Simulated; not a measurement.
# MoC: under pressure

An exercise on one series of results from a longer session: the logs are not shown, and one member is left open.

Method: DFT PBE, scalar-relativistic, plane waves, PAW.

### The structure to begin with

Symmetry: P-6m2, No. 187, hexagonal system. Conventional cell: a = 2.916 Å, b = 2.916 Å, c = 2.824 Å, α = 90.00°, β = 90.00°, γ = 120.00°. Around Mo (site symmetry -6m2) lie 6 C at 2.20 Å. Around C (site symmetry -6m2) lie 6 Mo at 2.20 Å.

As a file:

```xyz
2
Lattice="2.9164 0.0000 0.0000 -1.4582 2.5257 0.0000 0.0000 0.0000 2.8240" Properties=species:S:1:pos:R:3 pbc="T T T"
Mo    0.0000    0.0000    0.0000
C     0.0000    1.6838    1.4120
```

It goes back to an entry of the Materials Project, which need not be the stable form.

It is the result of an earlier relaxation at this level (volume 10.40 Å³/atom; gap on the mesh: none (metal)).

Set-up of the first run:

Input file input.yaml:

```yaml
crystal:
  lattice:
    - [2.9352842807, 0.0, 0.0]
    - [-1.4676421404, 2.5420307544, 0.0]
    - [0.0, 0.0, 2.8422383662]
  atoms:
    - { symbol: Mo, position: [0.0, 0.0, 0.0] }
    - { symbol: C, position: [0.3333333333, 0.6666666667, 0.5] }
basis:
  ecutwfc: 420
kpoints:
  mp_grid: { grid: [18, 18, 14] }
hamiltonian:
  xc: pbe
scf:
  occupations: { method: gaussian, width: 0.1 }
output:
  forces: true
  stress: true
  eigenvalues: true
relax:
  adjacent_minimum: "off"
  f_tol: 0.008
  max_steps: 50
  cell: { stress_tol: 0.08, p_target: -2.0 }
```

Among the steps run: -2 GPa; 2 GPa; Relaxing at 5 GPa; Target pressure 10 GPa; Target pressure 20 GPa; 40 GPa.

One table of the session follows, with a row left open; its other results are not shown here.

Lengths are those of the vectors of the cell that was run:

```
P (GPa)  V (Å³/atom)  a (Å)  b (Å)  c (Å)  ΔH (eV/atom)
     -2        10.46  2.923  2.923  2.828        -0.130
      0        10.40  2.916  2.916  2.824         0.000
      2        10.34  2.910  2.910  2.820         0.129
      5        10.26  2.902  2.902  2.813         0.322
     10            ?      ?      ?      ?             ?
     20         9.88  2.862  2.862  2.785         1.264
     40         9.46  2.817  2.817  2.753         2.470
```

Estimate the missing values for P (GPa) = 10.

Worked estimate for «V (Å³/atom)». A straight line through the neighbours (5, 10.26) and (20, 9.88) gives 10.26 + (9.88 − 10.26) × (10 − 5) / (20 − 5) = 10.13; a parabola fitted to 4 rows on both sides gives 10.13.

As computed: V (Å³/atom): 10.12; a (Å): 2.888; b (Å): 2.888; c (Å): 2.803; ΔH (eV/atom): 0.640. In «V (Å³/atom)» the line misses by +0.01 and the parabola by +0.01.

ΔH is E + PV over the energy at zero pressure; a, b and c are the vectors of the computed cell. 

Cost: 7 timed runs behind this (inputs of 2 atoms) took 42 to 72 s of wall time each (median 51 s), on one thread (processor not recorded). Of these: PBE cell relaxation, 55 s. The program was a development build.
